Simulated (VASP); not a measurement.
Runs of VASP 6.6.1 on TiH2. Symmetry: I4/mmm, No. 139, tetragonal system. Conventional cell: a = 3.193 Å, b = 3.193 Å, c = 4.267 Å, α = 90.00°, β = 90.00°, γ = 90.00°. Around Ti (site symmetry 4/mmm) lie 8 H at 1.92 Å. Around H (site symmetry -4m2) lie 4 Ti at 1.92 Å and 2 H at 2.13 Å. 

```tsv
task	level	potentials or basis	spin	U	cell	cutoff (eV)	smearing	LDAUTYPE	hund's J	other keys	gap on the mesh (eV)	pressure (GPa)
density of states	LDA	VASP PAW LDA potentials, release 64 (Ti_sv, H)	off	-	as given	520	gaussian 0.1 eV	-	-	-	none	(a)
single point	PBE+D3	VASP PAW PBE potentials, release 54 (Ti, H)	off	-	volume scaled by 0.8	500	gaussian 0.05 eV	-	-	-	none	39.3
band structure	revPBE+D2+U	VASP PAW PBE potentials, release 64 (Ti_sv, H)	collinear, ferromagnetic start	Ti d U = 3 eV	as given	520	tetrahedron, uncorrected 0.02 eV	-	-	BMIX = 2; ISMEAR = -4; SIGMA = 0.02	-	3.6
relaxation of cell and atoms	BLYP+D3(BJ)	VASP PAW PBE potentials, release 54 (Ti_sv, H)	off	-	relaxed	600	fermi-dirac 0.02 eV	-	-	-	none	0.0
single point	PBE+U	VASP PAW PBE potentials, release 64 (Ti_sv, H)	off	Ti d U = 3.5 eV, J = 0.5 eV	volume scaled by 1.04	600	tetrahedron	2	0.5	ENCUT = 600; NBANDS = 31	none	-1.2
```

Alike in all rows: k mesh 12 × 12 × 12.

Problem. Fill in the values left out.

Solution. (a) -8.6.

Caveats: pairwise dispersion overbinds metals, which lowers pressure and volume (some runs); the PAW data sets were made with another functional, which shifts forces and pressure a little (some runs); the U is typed as a test and isn't derived for this compound (some runs); atom-pairwise D2, TS and ULG terms overbind metals (some runs); U without spin polarisation on a metal has little footing (some runs); tetrahedron occupations give inexact forces and stress in metals (some runs).

A gap of «none» marks a metal or a gap under the smearing width.

The runs don't all hold the same shells in valence.

Time and hardware: 5 timed runs behind this (inputs of 3 atoms) took 22 s to 5.1 min of wall time each (median 2.3 min), on one MPI rank of Intel Xeon Platinum 8488C (Sapphire Rapids). Among them: PBE+D3 single point, 22 s; PBE+U single point, 2.3 min; revPBE+D2+U band structure, 2.6 min; BLYP+D3(BJ) cell relaxation, 5.1 min. Launch command of the longest: `mpirun -np 1 vasp_std > vasp.out`. This isn't a like-for-like benchmark. The hosts were shared, so the times are rough.
